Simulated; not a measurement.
## InTe: pressure as volume per atom varies

All results are calculated. Periodic Kohn-Sham DFT of a crystal at fixed atoms; pressure and stress are positive in compression; the energy is the free energy less that of spherical unpolarised free atoms; site moments are those in the method's own spheres, positive along +z.

Cell of the first row (space group Fm-3m, No. 225):
```
cell vectors (Å)
   0.0000     2.8261     2.8261
   2.8261     0.0000     2.8261
   2.8261     2.8261     0.0000
atoms (fractions of the cell vectors)
In  0.00000  0.00000  0.00000
Te  0.50000  0.50000  0.50000
```

Settings of every row: method frozen-core PAW; functional PBEsol; relativity scalar; k mesh 10x10x10; filling fermi-dirac; smearing width 0.03 eV; wave cutoff 420 eV; paw set soft_2.

Atom start moment: 0 on all atoms.

Limits: PAW files made with PBE; all rows lie far from zero pressure; no spin-orbit coupling on heavy atoms.

| row | volume per atom (Å³) | pressure (GPa) |
| --- | --- | --- |
| 1 | 22.572 | 23.9 |
| 2 | 23.052 | 20.894 |
| 3 | 23.532 | 18.113 |
| 4 | 23.772 | 16.823 |
| 5 | 24.013 | 15.597 |
| 6 | 24.253 | 14.433 |
| 7 | 24.493 | 13.328 |
| 8 | 24.973 | ? |
| 9 | 25.453 | 9.455 |

Question: what pressure should row 8 give?

Worked fit of pressure. Take u = (V_r/V)^(2/3) − 1 with V_r = 23.892 Å³ an atom, which is twice the finite (Eulerian) strain; such expansions in the strain, on which the Birch-Murnaghan equation of state is built, carry the rest volume and the bulk modulus. The shown rows have u = 0.03862, 0.02415, 0.01017, 0.00336, -0.00336, -0.00995, -0.01643, -0.04132. Least squares give pressure = 16.2079 + 182.181 × u + 450.08 × u² GPa; a straight line predicts inner rows, each left out in turn, worse (root mean square 0.22 against 0.015 GPa). The rows lie off it by -0.015, 0.024, 0.006, -0.002, -0.004, -0.007, -0.008, 0.006 (root mean square 0.011 GPa). The withheld row has u = -0.02907, so the fit gives 16.2079 + 182.181 × (-0.02907) + 450.08 × (-0.02907)² = 11.292 GPa.

The calculation gave 11.285 GPa. The fit lies 0.007 GPa (0.048 % of the column's range) above it; its largest miss of a shown row is 0.024 GPa.

Run times: 9 timed runs behind this (inputs of 2 atoms) needed 2.9 to 14 s of wall time each (median 4.3 s), on one thread of Arm Neoverse V2 or Intel Xeon 6975P-C (Granite Rapids). Launch command: `dft run input.yaml --threads 1 --pin off --max-ram 3072MiB --backend cpu --events-out ev --progress --plain --runs-dir out`. The hosts were shared with other jobs. The program was a development build.
